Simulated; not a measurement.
## Stress against strain in NbRh3

```xyz
4
Lattice="3.8570 0.0000 0.0000 0.0000 3.8570 0.0000 0.0000 0.0000 3.8570" Properties=species:S:1:pos:R:3 pbc="T T T"
Nb    0.0000    0.0000    0.0000
Rh    0.0000    1.9285    1.9285
Rh    1.9285    0.0000    1.9285
Rh    1.9285    1.9285    0.0000
```

Atoms are numbered in the order listed.

The geometry is COD entry 1539040, unchecked; take it as a test cell.

Method: DFT, LDA, all-electron LAPW, scalar-relativistic.

Sampling and basis: a Γ-centred 9×9×9 k mesh, Fermi–Dirac smearing of 0.05 eV, basis error target 0.5 meV/atom, no spin polarisation.

The strain is applied along the Cartesian axes of the cell as listed (the other components stay zero). Fractional coordinates are held (clamped ions).

σ is the change of stress from the unstrained cell, whose pressure is -8.01 GPa (positive in compression); in σ tension is positive, so slopes are stress–strain coefficients at that pressure. In a metal the k mesh adds noise.

Only quantities that a quadratic follows smoothly over the whole series are listed; rougher ones are left out.

| εzz | σzz (GPa) | σxx (GPa) |
| --- | --- | --- |
| -0.0200 | -9.07 | -3.88 |
| -0.0100 | -4.40 | -1.86 |
| 0.0000 | 0.00 | 0.00 |
| 0.0200 | 8.03 | 3.30 |

Question: Fit the series and read off the stiffness at zero strain.

Answer: Least-squares fits y = p0 + p1 x + p2 x² to the rows give σzz (GPa): p1 = 427, p2 = -1300; σxx (GPa): p1 = 179, p2 = -730. So C11 = 427 GPa and C12 = 179 GPa, which gives B = (C11 + 2 C12)/3 = 262 GPa.

Question: One run, at εzz = 0.0100, is withheld. Predict its row.

Answer: The fits give 4.15, 1.72; the run gave 4.14, 1.72.

Run times: 5 timed runs behind this (inputs of 4 atoms) needed 2 to 2.3 min of wall time each (median 2.2 min), on one thread of Arm Neoverse V2. Launch command: `dft run input.yaml --threads 1 --pin off --max-ram 4096MiB --backend cpu --events-out ev --progress --plain --runs-dir out`. The hosts were shared, and the program was a development build.
